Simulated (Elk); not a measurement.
SmAs under changes of volume

One of the cells (26.466 Å³/atom); the others are scaled copies at fixed shape and fractional positions:

```
Sm As
1.0
     0.00000    2.98011    2.98011
     2.98011    0.00000    2.98011
     2.98011    2.98011    0.00000
Sm As
1 1
Direct
  0.00000 0.00000 0.00000
  0.50000 0.50000 0.50000
```

| Quantity | Value |
| --- | --- |
| Program | Elk 11.2.3 (patched build) |
| Functional | PBE |
| Potentials or basis | APW+lo converged |
| rgkmax | 10 |
| k mesh | 8 × 8 × 8 |
| Occupations | fermi-dirac, width 0.05 eV |
| Spin | collinear spin, ferromagnetic start |
| Seed fields in the spheres | [5.0, 0.0] a.u. |

```tsv
volume (Å³/atom)	energy over the lowest point (meV/atom)	moment (μB per cell)
24.391	64.66	5.22
24.910	21.42	5.23
25.429	5.26	5.24
26.466	?	?
26.985	0.65	5.22
27.504	0.00	5.23
```

Q: What does the run at 26.466 Å³/atom give?

A: Energy over the lowest point 4.84 meV/atom; moment 5.22 μB per cell.

The energies don't lie on one smooth curve, so no fit is given. The run at 24.391 Å³/atom lies farthest off, from a change of basis, grid or state.

Energies are extrapolated to zero smearing.

Caveats: no other magnetic states were tried; the magnetic or orbital state may not be the lowest; without U or exact exchange the f levels are misplaced, which can close gaps and shift moments and volumes; some core charge leaks from the spheres.

Run times: 6 timed runs behind this (PBE equation of state; inputs of 2 atoms) needed 2 to 2.3 min of wall time each (median 2.1 min), on 4 threads of Arm Neoverse V1. Launch command: `OMP_NUM_THREADS=4 elk`. The hosts were shared with other jobs.
